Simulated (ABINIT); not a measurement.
Runs of ABINIT 10.8.3 (patched build) on TaC. Symmetry: Fm-3m, No. 225, cubic system. The conventional cell has a = 4.446 Å, b = 4.446 Å, c = 4.446 Å, α = 90.00°, β = 90.00°, γ = 90.00°. Around Ta (site symmetry m-3m) lie 6 C at 2.22 Å. C (site symmetry m-3m) has 6 Ta at 2.22 Å as nearest neighbours. 

```csv
task,level,potentials or basis,spin,k mesh,cutoff (eV),fine-grid cutoff,dispersion computed by,mesh quality,gap on the mesh (eV),pressure (GPa)
single point,r2SCAN,JTH PAW PBE v2.0,off,6 × 6 × 6,653,1251.72 eV,-,coarse,none,(a)
band structure,PBEsol,JTH PAW PBE v2.0,"SOC, no magnetisation",10 × 10 × 10,544,1088.46 eV,-,not flagged,none,-1.1
band structure,PBE,JTH PAW PBE v2.0,"SOC, no magnetisation",10 × 10 × 10,544,1088.46 eV,-,not flagged,none,6.8
band structure,SCAN,JTH PAW PBE v2.0,off,10 × 10 × 10,653,1251.72 eV,-,not flagged,none,1.6
single point,PBEsol,JTH PAW PBE v2.0,off,8 × 8 × 8,544,1088.46 eV,-,not flagged,none,(b)
band structure,PBE,SG15 NC PBE v1.2,off,10 × 10 × 10,1116,-,-,not flagged,none,6.4
```

Alike in all rows: cell as given; smearing fermi-dirac 0.05 eV.

Q: Estimate the missing entries.

A: (a) 5.5; (b) -1.2.

Caveats: some runs use coarse meshes; the PAW data sets were made with another functional, which shifts forces and pressure a little (some runs); spin-orbit coupling is left out, which moves the levels of the heavy elements (some runs).

A k mesh can miss the band edges, and rows without SOC leave out spin-orbit coupling on Ta.

A gap of «none» marks a metal or a gap under the smearing width.

The runs don't all hold the same shells in valence.

Wall time of the runs with 2 atoms in the input: PBEsol single point, 18 s; r2SCAN single point, 39 s; PBE band structure, 2.2 min; PBEsol band structure with spin-orbit coupling, 2.7 min; PBE band structure with spin-orbit coupling, 2.8 min; SCAN band structure, 3.4 min. They ran on one thread of Arm Neoverse V1. Launch command: `abinit run.abi > log 2>&1`. The times give a sense of scale, and aren't a controlled comparison. The hosts were shared with other jobs, which can slow a run.
